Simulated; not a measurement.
# Ti3C2: convergence and cost

An exercise on one series of results from a longer session: the logs are not shown, and one member is left open.

Computed with an electronic-structure code (DFT PBE, scalar-relativistic, plane waves, PAW for the base; runs at other levels say so in their headings and inputs, unless a step's input says otherwise).

**The starting structure**

It takes space group P6_3/mmc (No. 194, hexagonal). The conventional cell has a = 3.067 Å, b = 3.067 Å, c = 15.117 Å, α = 90.00°, β = 90.00°, γ = 120.00°. Around Ti (site symmetry 3m) lie 3 C at 2.06 Å. Around Ti (site symmetry -3m) lie 6 C at 2.20 Å. C (site symmetry 3m) is surrounded by 6 Ti at 2.06 to 2.20 Å.

As a file:

```xyz
10
Lattice="3.0666 0.0000 0.0000 -1.5333 2.6558 0.0000 0.0000 0.0000 15.1172" Properties=species:S:1:pos:R:3 pbc="T T T"
Ti    0.0000    1.7705   12.7570
Ti    1.5333    0.8853    5.1985
Ti    1.5333    0.8853    2.3601
Ti    0.0000    1.7705    9.9187
Ti    0.0000    0.0000    0.0000
Ti    0.0000    0.0000    7.5586
C     1.5333    0.8853   13.8186
C     0.0000    1.7705    6.2601
C     1.5333    0.8853    8.8571
C     0.0000    1.7705    1.2985
```

The structure comes from the Materials Project (structure only); it is used as listed.

The first run:

File input.yaml:

```yaml
crystal:
  lattice:
    - [3.0666049652, 0.0, 0.0]
    - [-1.5333024826, 2.6557578032, 0.0]
    - [0.0, 0.0, 15.11715007]
  atoms:
    - { symbol: Ti, position: [0.33333333, 0.66666667, 0.84387771] }
    - { symbol: Ti, position: [0.66666667, 0.33333333, 0.34387771] }
    - { symbol: Ti, position: [0.66666667, 0.33333333, 0.15612229] }
    - { symbol: Ti, position: [0.33333333, 0.66666667, 0.65612229] }
    - { symbol: Ti, position: [0.0, 0.0, 0.0] }
    - { symbol: Ti, position: [0.0, 0.0, 0.5] }
    - { symbol: C, position: [0.66666667, 0.33333333, 0.91410376] }
    - { symbol: C, position: [0.33333333, 0.66666667, 0.41410376] }
    - { symbol: C, position: [0.66666667, 0.33333333, 0.58589624] }
    - { symbol: C, position: [0.33333333, 0.66666667, 0.08589624] }
basis:
  ecutwfc: 420
kpoints:
  mp_grid: { grid: [6, 6, 2] }
hamiltonian:
  xc: pbe
scf:
  occupations: { method: gaussian, width: 0.1 }
output:
  forces: true
  stress: true
  eigenvalues: true
```

Launch:

```console
$ dft run input.yaml --threads 2 --pin off --max-ram 5120MiB --backend cpu --events-out ev --progress --plain --runs-dir out
```

Steps of the session up to this table: Probe: one point at the start; Base run on a denser mesh; Functional: LDA; Functional: PBEsol; Functional set to r2SCAN.

One table of the session follows, with a row left open; its other results are not shown here.

```
functional  pressure (GPa)  largest force (eV/Å)
       PBE             0.7                 0.039
       LDA               ?                     ?
    PBEsol            -4.9                 0.269
    r2SCAN            -0.7                 0.102
```

Q: Estimate the row for LDA from the others.

**Answer.** pressure (GPa): -9.7; largest force (eV/Å): 0.475. In the column «pressure (GPa)» it is the lowest.

CPU times come from a shared host, so they are rough.

Wall times with 10 atoms in the input, where recorded: LDA single point, 14 s; PBE single point (2 runs), 5.9 to 22 s each; PBEsol single point, 14 s; r2SCAN single point, 22 s. They ran on 2 threads of Intel Xeon at 2.7 GHz. Each time covers all that its run computed. The machines were shared with other jobs. The program was a development build.
